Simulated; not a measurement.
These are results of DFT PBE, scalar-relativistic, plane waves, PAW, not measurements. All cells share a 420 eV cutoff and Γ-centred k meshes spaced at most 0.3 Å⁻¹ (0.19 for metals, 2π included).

All energies are static (0 K, no zero-point motion). The comparison covers the computed candidates alone. The k mesh leaves about 4 meV/atom of noise in metals. Spin–orbit coupling is left out. No run is spin-polarised.

4 distinct structures were compared, and only named types are asked about.

Question: Which is lower for BiAu2, the fluorite or the cubic Laves (C15) structure, and by how much?

Answer: The cubic Laves (C15) structure, by 169 meV/atom. It takes 22.0 Å³/atom against 26.0.

Question: Which is lower for BiAu2, the cadmium chloride or the fluorite structure, and by how much?

Answer: The cadmium chloride structure, by 55 meV/atom. It takes 24.5 Å³/atom against 26.0.

Question: Which is lower for BiAu2, the cubic Laves (C15) or the cadmium chloride structure, and by how much?

Answer: The cubic Laves (C15) structure, by 114 meV/atom. It takes 22.0 Å³/atom against 24.5.

Cost: 7 of the runs behind this (PBE cell relaxation) took 13 s to 2.8 min of wall time each (median 71 s), on 1 to 4 threads of various Arm Neoverse and Intel Xeon processors (where recorded). Some hosts were shared, and the program was a development build.
